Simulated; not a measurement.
**ZnCdSeS under changes of volume**

One of the cells (24.940 Å³/atom); the others are scaled copies at fixed shape and fractional positions:

```xyz
4
Lattice="4.1075 0.0000 0.0000 -2.0538 3.5572 0.0000 0.0000 0.0000 6.8276" Properties=species:S:1:pos:R:3 pbc="T T T"
Cd    0.0000    0.0000    3.5297
Se    0.0000    2.3715    2.4140
Zn    0.0000    2.3715    6.7560
S     0.0000    0.0000    6.0900
```

The cell comes from a database or a generator and needn't be the stable form of this composition.

- Program: an electronic-structure code
- Functional: PBEsol
- Potentials or basis: all-electron LAPW, scalar-relativistic
- Cutoff: 277 eV (chosen from the basis error)
- Basis error allowed: 0.002 eV/atom
- k mesh: 8 × 8 × 4
- Occupations: fermi-dirac, width 0.05 eV
- Spin: no spin polarisation

```csv
volume (Å³/atom),energy over the lowest point (meV/atom),pressure (GPa),gap on the mesh (eV),largest force (eV/Å)
23.444,0.00,0.1,0.64,0.082
23.943,1.81,-1.2,0.59,0.038
24.442,7.34,-2.3,0.53,0.035
24.940,16.20,-3.3,0.48,0.060
25.439,27.99,-4.2,0.42,0.083
25.938,42.39,-5.0,0.37,0.110
26.437,?,?,?,?
```

Problem. What does the run at 26.437 Å³/atom give?

Solution. Energy over the lowest point 59.10 meV/atom; pressure -5.7 GPa; gap on the mesh 0.32 eV; largest force 0.138 eV/Å.

Worked out: A Birch-Murnaghan fit of order 3 (a polynomial in V^(-2/3)) to the other rows has its minimum at 23.47 Å³/atom with B0 = V·E''(V) = 63 GPa and B' = 4.7 at fixed shape and positions, which overstates the stiffness. It gives 59.09 meV/atom at 26.437 Å³/atom, against the run's 59.10, and -dE/dV = -5.7 GPa, against -5.7. A straight line through the other rows of the gap, of slope -2.7 eV per unit of ln V (its deformation potential), extrapolates to 0.32 eV, against the run's 0.32.

Energies are extrapolated to zero smearing.

Spin-orbit coupling on Cd, Se is left out.

The runs don't all hold the same shells in valence.

Timing: 7 timed runs behind this (PBEsol single point; inputs of 4 atoms) took 31 to 46 s of wall time each (median 38 s), on 2 threads of Intel Xeon Platinum 8488C (Sapphire Rapids). Launch command: `dft run input.yaml --threads 2 --pin off --max-ram 6144MiB --backend cpu --events-out ev --progress --plain --runs-dir out`. The hosts were shared, and the program was a development build.
